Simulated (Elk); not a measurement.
NaF (Villiaumite):

```xyz
2
Lattice="0.0000 2.3200 2.3200 2.3200 0.0000 2.3200 2.3200 2.3200 0.0000" Properties=species:S:1:pos:R:3 pbc="T T T"
Na    0.0000    0.0000    0.0000
F     2.3200    2.3200    2.3200
```

Base run:

```yaml
Program: Elk 11.2.3 (patched build)
Functional: LDA
Potentials_or_basis: APW+lo
rgkmax: 8
k_mesh: 10 × 10 × 10
Occupations: fermi-dirac, width 0.05 eV
Spin: no spin polarisation
```

Its results: band gap on the k mesh 5.94 eV, direct.

Task: The run is repeated on the same cell with these changes: functional from LDA to PBEsol. What comes out?

Result: Band gap on the k mesh 6.15 eV, direct.

Cost: of two timed runs behind this (inputs of 2 atoms), the shorter took 7 s of wall time and the longer 11 s, on 2 to 4 threads of Arm Neoverse V1. The hosts were shared with other jobs, which can slow a run.
